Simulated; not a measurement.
# SiO2: a single-point run

Wanted: field gradients for SiO2.

Program: an electronic-structure code. Level of theory: DFT, PBE, plane-wave PAW, default files, scalar-relativistic. These are calculated values, not measurements.

### Step 1. The system as given

The structure is cubic, space group Im-3m (No. 229). The conventional cell has a = 9.883 Å, b = 9.883 Å, c = 9.883 Å, α = 90.00°, β = 90.00°, γ = 90.00°. Si (site symmetry 3m) is surrounded by 4 O at 1.59 to 1.61 Å. O (site symmetry -3m) is surrounded by 2 Si at 1.59 Å. O (site symmetry mm2) has 2 Si at 1.61 Å as nearest neighbours.

Coordinates:

```
CELL_PARAMETERS angstrom
-4.94148 4.94148 4.94148
4.94148 -4.94148 4.94148
4.94148 4.94148 -4.94148
ATOMIC_POSITIONS crystal
Si 0.31388 0.31388 0.31388
Si 0.00000 0.31388 0.00000
Si 0.00000 0.00000 0.31388
Si 0.31388 0.00000 0.00000
Si 0.00000 0.00000 0.68612
Si 0.68612 0.00000 0.00000
Si 0.00000 0.68612 0.00000
Si 0.68612 0.68612 0.68612
O 0.50000 0.50000 0.50000
O 0.00000 0.50000 0.00000
O 0.00000 0.00000 0.50000
O 0.50000 0.00000 0.00000
O 0.18888 0.18888 0.37777
O 0.18888 0.37777 0.18888
O 0.81112 0.00000 0.18888
O 0.00000 0.81112 0.18888
O 0.37777 0.18888 0.18888
O 0.18888 0.81112 0.00000
O 0.81112 0.18888 0.00000
O 0.18888 0.00000 0.81112
O 0.62223 0.81112 0.81112
O 0.81112 0.62223 0.81112
O 0.00000 0.18888 0.81112
O 0.81112 0.81112 0.62223
```

### Step 2. The calculation

input.yaml

```yaml
crystal:
  lattice:
    - [-4.94147894, 4.94147894, 4.94147894]
    - [4.94147894, -4.94147894, 4.94147894]
    - [4.94147894, 4.94147894, -4.94147894]
  atoms:
    - { symbol: Si, position: [0.3138788, 0.3138788, 0.3138788] }
    - { symbol: Si, position: [0.0, 0.3138788, 0.0] }
    - { symbol: Si, position: [0.0, 0.0, 0.3138788] }
    - { symbol: Si, position: [0.3138788, 0.0, 0.0] }
    - { symbol: Si, position: [0.0, 0.0, 0.6861212] }
    - { symbol: Si, position: [0.6861212, 0.0, 0.0] }
    - { symbol: Si, position: [0.0, 0.6861212, 0.0] }
    - { symbol: Si, position: [0.6861212, 0.6861212, 0.6861212] }
    - { symbol: O, position: [0.5, 0.5, 0.5] }
    - { symbol: O, position: [0.0, 0.5, 0.0] }
    - { symbol: O, position: [0.0, 0.0, 0.5] }
    - { symbol: O, position: [0.5, 0.0, 0.0] }
    - { symbol: O, position: [0.18888488, 0.18888488, 0.37776976] }
    - { symbol: O, position: [0.18888488, 0.37776976, 0.18888488] }
    - { symbol: O, position: [0.81111512, 0.0, 0.18888488] }
    - { symbol: O, position: [0.0, 0.81111512, 0.18888488] }
    - { symbol: O, position: [0.37776976, 0.18888488, 0.18888488] }
    - { symbol: O, position: [0.18888488, 0.81111512, 0.0] }
    - { symbol: O, position: [0.81111512, 0.18888488, 0.0] }
    - { symbol: O, position: [0.18888488, 0.0, 0.81111512] }
    - { symbol: O, position: [0.62223024, 0.81111512, 0.81111512] }
    - { symbol: O, position: [0.81111512, 0.62223024, 0.81111512] }
    - { symbol: O, position: [0.0, 0.18888488, 0.81111512] }
    - { symbol: O, position: [0.81111512, 0.81111512, 0.62223024] }
kpoints:
  mp_grid: { grid: [3, 3, 3] }
scf:
  occupations: { method: fermi_dirac, width: 0.02 }
  max_iter: 100
hamiltonian:
  xc: pbe
  pseudopotentials: { kind: paw }
output:
  forces: true
  stress: true
  populations: true
  efg: { quadrupole_moments_barn: { O: -0.02558 }, contact_densities: true }
basis:
  ecutrho_ratio: 0
```

Started as:

```sh
> dft run input.yaml --threads 1 --pin off --max-ram 2560MiB --backend cpu --events-out ev --progress --plain --runs-dir out
```

Log:

```text
Error: invalid value for `basis.ecutrho_ratio`: must be in [1, 1024]; got 0
```

Wall time 0.04 s (1 thread of Arm Neoverse V2, shared host); peak memory 0.08 GiB.

### Step 3. Diagnosis

The run ended at the input check. The line that matters: «invalid value for `basis.ecutrho_ratio`: must be in [1, 1024]; got 0»

In the input, basis.ecutrho_ratio is 0. The number typed is not permitted for that setting.

Remedy: delete basis.ecutrho_ratio (the default then holds).

### Step 4. Again, with the input mended

Besides the cure, the input differs in scf.max_iter.

Changes to input.yaml since step 2:

```diff
@@ -34,3 +34,2 @@
   occupations: { method: fermi_dirac, width: 0.02 }
-  max_iter: 100
 hamiltonian:
@@ -43,3 +42 @@
   efg: { quadrupole_moments_barn: { O: -0.02558 }, contact_densities: true }
-basis:
-  ecutrho_ratio: 0
```

Started as:

```sh
> dft run input.yaml --threads 1 --pin off --max-ram 2560MiB --backend cpu --events-out ev --progress --plain --runs-dir out
```

From the output:

```text
[...]
Basis set: ecut = 420 eV, 9453 PW (Γ), exchange–correlation on 120×120×120 points (8 copies of the dense FFT grid, shifted against one another)
[...]
k-points: 4 of 27
[...]
SCF iter   1: F=—  HF=-14192.303776 eV  |F-HF|=—  |Δ(HF+E_count)|=         —  Δρ=1.98e-3  dr2=1.86e-2  ethr=1.77e-3  ⟨swp⟩=7.2  Hψ=1832  notcnv=0  defer=28
preconditioner: auto → Resta (q_TF=auto, 2.187 Å⁻¹)  ε∞=2.4  [insulator: Δε(μ)=5.601 eV  Ē_g=16.432 eV  σ=0.020 eV  W_gap=1.00  n_scr=78 (ndim 8)  ℏωp=19.1 eV  f_vac=0.416  D(μ)=0.00/eV (n_scr^D=0)  ε∞_Penn≈2.4  vacuum switching on, ρ_ref=2.0e-2 e/Å³]
SCF iter   2: F=—  HF=-14192.314188 eV  |F-HF|=—  |Δ(HF+E_count)|=   1.04e-2  Δρ=8.26e-4  dr2=2.35e-3  ethr=1.45e-5  ⟨swp⟩=3.8  Hψ=654  notcnv=0  defer=68
[...]
SCF iter   6: F=—  HF=-14192.321203 eV  |F-HF|=—  |Δ(HF+E_count)|=   7.92e-7  Δρ=8.03e-6  dr2=2.12e-7  ethr=3.90e-9  ⟨swp⟩=2.0  Hψ=532  notcnv=0  defer=68
SCF iter   7: F=-14192.321203 eV  HF=-14192.321203 eV  |F-HF|=3.47e-9  |Δ(HF+E_count)|=   8.45e-8  Δρ=1.23e-6  dr2=4.41e-9  ethr=7.81e-11  ⟨swp⟩=18.0  Hψ=2229  notcnv=0
[...]
SCF converged after 7 iterations
Free energy (F): -14192.321203 eV
[...]
E sigma→0 (E₀):  -14192.321203 eV
Fermi energy:    1.649656 eV
[...]
  P = ⅓ Tr σ = 3.1519 GPa (31.519 kbar)
[...]
```

Run time: 18 s. Hardware: 1 thread of Arm Neoverse V2, shared host; peak memory 0.7 GiB.

Site by site (atoms counted from 1):

| site | atoms | first shell | V_zz (10²¹ V/m²) | η | C_Q (MHz) |
| --- | --- | --- | --- | --- | --- |
| Si | 1, 2, 3, 4, … | 4 O at 1.59–1.61 Å | -0.63 | 0.00 | – |
| O9 | 9, 10, 11, 12 | 2 Si at 1.59 Å, angle 180° | 10.41 | 0.00 | -6.44 (¹⁷O) |
| O13 | 13, 14, 15, 16, … | 2 Si at 1.61 Å, angle 148° | 9.39 | 0.22 | -5.81 (¹⁷O) |

C_Q = eQV_zz/h, which is 24.18 MHz for Q = 1 b and V_zz = 10²¹ V/m²; η = (V_xx − V_yy)/V_zz. Q values from Pyykkö, Mol. Phys. 116, 1328 (2018). A dash under C_Q marks elements without a common quadrupolar isotope.

### Step 5. Outcome

| quantity | value |
| --- | --- |
| first try | refused |
| cause | value out of range |
| second try | converged, 7 SCF cycles |
| energy (zero set by the potentials) | -14192.3212 eV |
| pressure | 3.15 GPa |
| gap on the mesh | 5.55 eV |
| largest force | 0.336 eV/Å |
| largest V_zz in size | 10.41 × 10²¹ V/m² at O9 |

The mended input goes through in 7 SCF cycles. The largest force in the second run is 0.336 eV/Å, so the atoms are not at their relaxed places.

These are semilocal Kohn-Sham gaps, which aren't the measured quantity. Such gaps usually fall short of the measured ones.
